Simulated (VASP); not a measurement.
# AlP (F-43m) in VASP: a series of runs, part 2 of 2

VASP 6.6.1.

**3. Band structure, HSE03**

POSCAR

```
AlP
1.0
    0.0000000000      2.7255000000      2.7255000000
    2.7255000000      0.0000000000      2.7255000000
    2.7255000000      2.7255000000      0.0000000000
P Al
1 1
Direct
    0.7500000000      0.7500000000      0.7500000000
    0.0000000000      0.0000000000      0.0000000000
```

INCAR.step1

```
ALGO = Normal
EDIFF = 1E-5
ENCUT = 520
GGA = PE
ISIF = 2
ISMEAR = 0
KPAR = 4
LASPH = T
LCHARG = F
LREAL = F
LWAVE = T
NELM = 60
PREC = Accurate
SIGMA = 0.02
```

INCAR.step2

```
ALGO = Normal
EDIFF = 1E-6
ENCUT = 520
GGA = PE
HFSCREEN = 0.3
ISIF = 2
ISMEAR = 0
ISTART = 1
KPAR = 4
LASPH = T
LCHARG = F
LHFCALC = T
LREAL = F
LWAVE = F
NELM = 60
PREC = Accurate
PRECFOCK = Fast
SIGMA = 0.02
```

KPOINTS

```
k-points
0
Gamma
  6 6 6
```

KPOINTS_OPT

```
path GXWKGLUWLK,UX
8
line-mode
reciprocal
 0.0000000000  0.0000000000  0.0000000000  G
 0.5000000000  0.0000000000  0.5000000000  X

 0.5000000000  0.0000000000  0.5000000000  X
 0.5000000000  0.2500000000  0.7500000000  W

 0.5000000000  0.2500000000  0.7500000000  W
 0.3750000000  0.3750000000  0.7500000000  K

 0.3750000000  0.3750000000  0.7500000000  K
 0.0000000000  0.0000000000  0.0000000000  G

 0.0000000000  0.0000000000  0.0000000000  G
 0.5000000000  0.5000000000  0.5000000000  L

 0.5000000000  0.5000000000  0.5000000000  L
 0.6250000000  0.2500000000  0.6250000000  U

 0.6250000000  0.2500000000  0.6250000000  U
 0.5000000000  0.2500000000  0.7500000000  W

 0.5000000000  0.2500000000  0.7500000000  W
 0.5000000000  0.5000000000  0.5000000000  L

 0.5000000000  0.5000000000  0.5000000000  L
 0.3750000000  0.3750000000  0.7500000000  K

 0.6250000000  0.2500000000  0.6250000000  U
 0.5000000000  0.0000000000  0.5000000000  X
```

Potentials or basis: VASP PAW PBE potentials, release 64 (P, Al).

The run is started by

```console
$ cat potpaw_PBE.64/P/POTCAR potpaw_PBE.64/Al/POTCAR > POTCAR
$ cp INCAR.step1 INCAR
$ mpirun -np 4 vasp_std > vasp.out
$ cp INCAR.step2 INCAR
$ mpirun -np 4 vasp_std > vasp.out
```

OUTCAR:

```text
EDIFF = 1E-6
   ENCUT = 520
   GGA = PE
   HFSCREEN = 0.3
   ISIF = 2
   ISMEAR = 0
   ISTART = 1
   LASPH = T
   LHFCALC = T
   LREAL = F
   NELM = 60
   PREC = Accurate
   PRECFOCK = Fast

 ion  position               nearest neighbor table
   1  0.750  0.750  0.750-   2 2.36   2 2.36   2 2.36   2 2.36
   2  0.000  0.000  0.000-   1 2.36   1 2.36   1 2.36   1 2.36

  LATTYP: Found a face centered cubic cell.
 ALAT       =     5.4510000000

[... 362 lines left out ...]
      8      13.2104      0.00000

------------------------ aborting loop because EDIFF is reached ----------------------------------------

  FORCE on cell =-STRESS in cart. coord.  units (eV):
  Direction    XX          YY          ZZ          XY          YZ          ZX
  --------------------------------------------------------------------------------------
  -------------------------------------------------------------------------------------
  Total        0.3110166      0.3110166      0.3110166     -0.0000000      0.0000000     -0.0000000
  in kB       12.3062465     12.3062465     12.3062465     -0.0000000      0.0000000     -0.0000000
  external PRESSURE =      12.3062465 kB  Pullay stress =       0.0000000 kB

 VOLUME and BASIS-vectors are now :
 -----------------------------------------------------------------------------
  energy-cutoff  :      520.00
  volume of cell :       40.49
      direct lattice vectors                 reciprocal lattice vectors
     0.000000000  2.725500000  2.725500000    -0.183452578  0.183452578  0.183452578
     2.725500000  0.000000000  2.725500000     0.183452578 -0.183452578  0.183452578
     2.725500000  2.725500000  0.000000000     0.183452578  0.183452578 -0.183452578

 POSITION                                       TOTAL-FORCE (eV/Angst)
 -----------------------------------------------------------------------------------
      4.08825      4.08825      4.08825        -0.000000     -0.000000     -0.000000
      0.00000      0.00000      0.00000         0.000000      0.000000      0.000000
 -----------------------------------------------------------------------------------
    total drift:                               -0.000000      0.000000      0.000000

  FREE ENERGIE OF THE ION-ELECTRON SYSTEM (eV)
  ---------------------------------------------------
  free  energy   TOTEN  =       -11.6775885116 eV

  energy  without entropy=      -11.6775885116  energy(sigma->0) =      -11.67758851
```

OUTCAR.step1:

```text
EDIFF = 1E-5
   ENCUT = 520
   GGA = PE
   ISIF = 2
   ISMEAR = 0
[... 388 lines left out ...]
 -----------------------------------------------------------------------------------
      4.08825      4.08825      4.08825        -0.000000     -0.000000      0.000000
      0.00000      0.00000      0.00000         0.000000      0.000000     -0.000000
 -----------------------------------------------------------------------------------
    total drift:                                0.000000      0.000000      0.000000

  FREE ENERGIE OF THE ION-ELECTRON SYSTEM (eV)
  ---------------------------------------------------
  free  energy   TOTEN  =       -10.3591337772 eV

  energy  without entropy=      -10.3591337772  energy(sigma->0) =      -10.35913378
```

What came out:

| Item | Value |
| --- | --- |
| Free energy | -11.6776 eV |
| Pressure | 1.2 GPa |
| Band gap on the k mesh | 2.09 eV, indirect (least direct gap 4.08 eV) |
| Band gap along the path | 2.09 eV, indirect (least direct gap 4.08 eV) |

Levels at the corners of the path, in eV from the valence-band top:
```csv
point,band 1,band 2,band 3,band 4,band 5,band 6,band 7,band 8
Γ,-12.70,0.00,0.00,0.00,4.08,5.30,5.30,5.30
X,-10.09,-5.80,-2.30,-2.30,2.09,3.05,12.27,12.28
X,-10.09,-5.80,-2.30,-2.30,2.09,3.05,12.27,12.27
W,-10.04,-5.37,-3.44,-3.02,4.97,6.84,6.88,7.24
W,-10.04,-5.37,-3.44,-3.02,4.97,6.84,6.88,7.24
K,-10.13,-5.48,-3.70,-1.89,3.00,5.85,9.46,9.75
K,-10.13,-5.48,-3.70,-1.89,3.00,5.85,9.46,9.75
Γ,-12.70,0.00,0.00,0.00,4.08,5.30,5.30,5.30
Γ,-12.70,0.00,0.00,0.00,4.08,5.30,5.30,5.30
L,-10.83,-6.03,-0.84,-0.84,3.48,5.55,5.55,9.10
L,-10.83,-6.03,-0.84,-0.84,3.48,5.55,5.55,9.10
U,-10.13,-5.48,-3.70,-1.89,3.00,5.85,9.46,9.75
U,-10.13,-5.48,-3.70,-1.89,3.00,5.85,9.46,9.75
W,-10.04,-5.37,-3.44,-3.02,4.97,6.84,6.88,7.24
W,-10.04,-5.37,-3.44,-3.02,4.97,6.84,6.88,7.24
L,-10.83,-6.03,-0.84,-0.84,3.48,5.55,5.55,9.10
L,-10.83,-6.03,-0.84,-0.84,3.48,5.55,5.55,9.10
K,-10.13,-5.48,-3.70,-1.89,3.00,5.85,9.46,9.75
U,-10.13,-5.48,-3.70,-1.89,3.00,5.85,9.46,9.75
X,-10.09,-5.80,-2.30,-2.30,2.09,3.05,12.27,12.28
```

Caveat: the PAW data sets were made with another functional, which shifts forces and pressure a little.

**4. Band structure, PBE0**

POSCAR is that of step 3.

INCAR.step1 is that of step 3.

Edit INCAR.step2 of step 3 so:

```diff
@@ -1 +1,2 @@
+AEXX = 0.25
 ALGO = Normal
@@ -4,3 +5,3 @@
 GGA = PE
-HFSCREEN = 0.3
+HFRCUT = -1
 ISIF = 2
```

KPOINTS is that of step 3.

KPOINTS_OPT is that of step 3.

The run is started by

```console
$ cat potpaw_PBE.64/P/POTCAR potpaw_PBE.64/Al/POTCAR > POTCAR
$ cp INCAR.step1 INCAR
$ mpirun -np 4 vasp_std > vasp.out
$ cp INCAR.step2 INCAR
$ mpirun -np 4 vasp_std > vasp.out
```

It converged, with:

```yaml
Free_energy: -12.8933 eV
Pressure: 0.9 GPa
Band_gap_on_the_k_mesh: 2.94 eV, indirect (least direct gap 4.96 eV)
Band_gap_along_the_path: 2.94 eV, indirect (least direct gap 4.96 eV)
```

Levels at the corners of the path, in eV from the valence-band top:
```tsv
point	band 1	band 2	band 3	band 4	band 5	band 6	band 7	band 8
Γ	-12.89	0.00	0.00	0.00	4.96	6.21	6.21	6.21
X	-10.25	-5.96	-2.36	-2.36	2.94	3.92	13.27	13.28
X	-10.25	-5.96	-2.36	-2.36	2.94	3.92	13.27	13.28
W	-10.20	-5.51	-3.55	-3.12	5.88	7.81	7.82	8.20
W	-10.20	-5.51	-3.55	-3.12	5.88	7.81	7.82	8.20
K	-10.29	-5.63	-3.82	-1.94	3.88	6.79	10.44	10.74
K	-10.29	-5.63	-3.82	-1.94	3.88	6.79	10.44	10.74
Γ	-12.89	0.00	0.00	0.00	4.96	6.21	6.21	6.21
Γ	-12.89	0.00	0.00	0.00	4.96	6.21	6.21	6.21
L	-11.00	-6.21	-0.86	-0.86	4.36	6.47	6.47	10.04
L	-11.00	-6.21	-0.86	-0.86	4.36	6.47	6.47	10.04
U	-10.29	-5.63	-3.82	-1.94	3.88	6.79	10.44	10.74
U	-10.29	-5.63	-3.82	-1.94	3.88	6.79	10.44	10.74
W	-10.20	-5.51	-3.55	-3.12	5.88	7.81	7.82	8.20
W	-10.20	-5.51	-3.55	-3.12	5.88	7.81	7.82	8.20
L	-11.00	-6.21	-0.86	-0.86	4.36	6.47	6.47	10.04
L	-11.00	-6.21	-0.86	-0.86	4.36	6.47	6.47	10.04
K	-10.29	-5.63	-3.82	-1.94	3.88	6.79	10.44	10.74
U	-10.29	-5.63	-3.82	-1.94	3.88	6.79	10.44	10.74
X	-10.25	-5.96	-2.36	-2.36	2.94	3.92	13.28	13.29
```

Caveat: the PAW data sets were made with another functional, which shifts forces and pressure a little.

**5. Band structure, r2SCAN-EpsX**

POSCAR is that of step 4.

INCAR.step1

```
ALGO = Normal
EDIFF = 1E-8
ENCUT = 520
GGA = PE
ISIF = 2
ISMEAR = 0
KPAR = 4
LASPH = T
LCHARG = F
LEPSILON = T
LREAL = F
LWAVE = F
NELM = 60
PREC = Accurate
SIGMA = 0.02
```

KPOINTS.step1

```
Automatic mesh
0
G
  8 8 8
  0 0 0
```

INCAR.step2

```
ALGO = Normal
EDIFF = 1E-5
ENCUT = 520
GGA = PE
ISIF = 2
ISMEAR = 0
KPAR = 4
LASPH = T
LCHARG = F
LREAL = F
LWAVE = T
NELM = 60
PREC = Accurate
SIGMA = 0.02
```

KPOINTS.step2

```
k-points
0
Gamma
  6 6 6
```

INCAR.step3

```
AEXX = 0.1204
ALGO = Normal
EDIFF = 1E-6
ENCUT = 520
HFRCUT = -1
ISIF = 2
ISMEAR = 0
ISTART = 1
KPAR = 4
LASPH = T
LCHARG = F
LHFCALC = T
LMIXTAU = T
LREAL = F
LWAVE = F
METAGGA = R2SCAN
NELM = 60
PREC = Accurate
PRECFOCK = Fast
SIGMA = 0.02
```

KPOINTS.step3

```
k-points
0
Gamma
  6 6 6
```

KPOINTS_OPT is that of step 4.

The run is started by

```console
$ cat potpaw_PBE.64/P/POTCAR potpaw_PBE.64/Al/POTCAR > POTCAR
$ cp INCAR.step1 INCAR
$ cp KPOINTS.step1 KPOINTS
$ mpirun -np 4 vasp_std > vasp.out
$ cp INCAR.step2 INCAR
$ cp KPOINTS.step2 KPOINTS
$ mpirun -np 4 vasp_std > vasp.out
$ cp INCAR.step3 INCAR
$ cp KPOINTS.step3 KPOINTS
$ mpirun -np 4 vasp_std > vasp.out
```

It converged, with:

| Item | Value |
| --- | --- |
| Free energy | -17.5729 eV |
| Pressure | 0.6 GPa |
| Band gap on the k mesh | 2.49 eV, indirect (least direct gap 4.67 eV) |
| Band gap along the path | 2.49 eV, indirect (least direct gap 4.67 eV) |

Levels at the corners of the path, in eV from the valence-band top:
```tsv
point	band 1	band 2	band 3	band 4	band 5	band 6	band 7	band 8
Γ	-12.58	0.00	0.00	0.00	4.67	5.68	5.68	5.68
X	-10.01	-5.74	-2.30	-2.30	2.49	3.46	12.88	12.88
X	-10.01	-5.74	-2.30	-2.30	2.49	3.46	12.88	12.88
W	-9.96	-5.29	-3.45	-3.03	5.38	7.30	7.32	7.72
W	-9.96	-5.29	-3.45	-3.03	5.38	7.30	7.32	7.72
K	-10.05	-5.42	-3.71	-1.89	3.41	6.29	9.92	10.25
K	-10.05	-5.42	-3.71	-1.89	3.41	6.29	9.92	10.25
Γ	-12.58	0.00	0.00	0.00	4.67	5.68	5.68	5.68
Γ	-12.58	0.00	0.00	0.00	4.67	5.68	5.68	5.68
L	-10.74	-5.99	-0.84	-0.84	3.97	5.93	5.93	9.67
L	-10.74	-5.99	-0.84	-0.84	3.97	5.93	5.93	9.67
U	-10.05	-5.42	-3.71	-1.89	3.41	6.29	9.92	10.25
U	-10.05	-5.42	-3.71	-1.89	3.41	6.29	9.92	10.25
W	-9.96	-5.29	-3.45	-3.03	5.38	7.30	7.32	7.72
W	-9.96	-5.29	-3.45	-3.03	5.38	7.30	7.32	7.72
L	-10.74	-5.99	-0.84	-0.84	3.97	5.93	5.93	9.67
L	-10.74	-5.99	-0.84	-0.84	3.97	5.93	5.93	9.67
K	-10.05	-5.42	-3.71	-1.89	3.41	6.29	9.92	10.25
U	-10.05	-5.42	-3.71	-1.89	3.41	6.29	9.92	10.25
X	-10.01	-5.74	-2.30	-2.30	2.49	3.46	12.88	12.91
```

Caveat: the PAW data sets were made with another functional, which shifts forces and pressure a little.

**6. Summary**

| level | screening parameter | exchange at q = 0 | share of exact exchange | gap on the mesh (eV) | pressure (GPa) |
| --- | --- | --- | --- | --- | --- |
| HSE06 | 0.2 1/A | - | - | 2.28 | 1.0 |
| HSE03 | - | - | - | 2.09 | 1.2 |
| PBE0 | - | truncated | - | 2.94 | 0.9 |
| r2SCAN-EpsX | - | truncated | 0.1204 | 2.49 | 0.6 |

Alike in all rows: task band structure; potentials or basis VASP PAW PBE potentials, release 64 (P, Al); no spin polarisation; cell as given; k mesh 6 × 6 × 6; cutoff (eV) 520; smearing gaussian 0.02 eV.

On the cell as given the gap runs from 2.09 eV (HSE03) to 2.94 eV (PBE0). The pressure there spans 0.6 GPa (r2SCAN-EpsX) to 1.2 GPa (HSE03); a positive pressure means that this level wants a larger cell, a negative one a smaller.

Caveats: the PAW data sets were made with another functional, which shifts forces and pressure a little.

Absolute energies hang on the potentials; compare differences alone.

**7. Against experiment**

Step 2. Against the measured gap of AlP, 2.505 eV (indirect; 4.2 K; a printed reference work, data compilation), the calculated 2.28 eV is off by -0.23 eV. The value is that of HSE06, without temperature or zero-point motion.

Step 3. A measured gap of AlP is 2.505 eV (indirect; 4.2 K; a printed reference work, data compilation); the calculated 2.09 eV misses it by -0.42 eV. The value is that of HSE03, without temperature or zero-point motion.

Step 4. Against the measured gap of AlP, 2.505 eV (indirect; 4.2 K; a printed reference work, data compilation), the calculated 2.94 eV is off by +0.44 eV. The value is that of PBE0, without temperature or zero-point motion.

Step 5. A measured gap of AlP is 2.505 eV (indirect; 4.2 K; a printed reference work, data compilation); the calculated 2.49 eV misses it by -0.02 eV. The value is that of r2SCAN-EpsX, without temperature or zero-point motion.
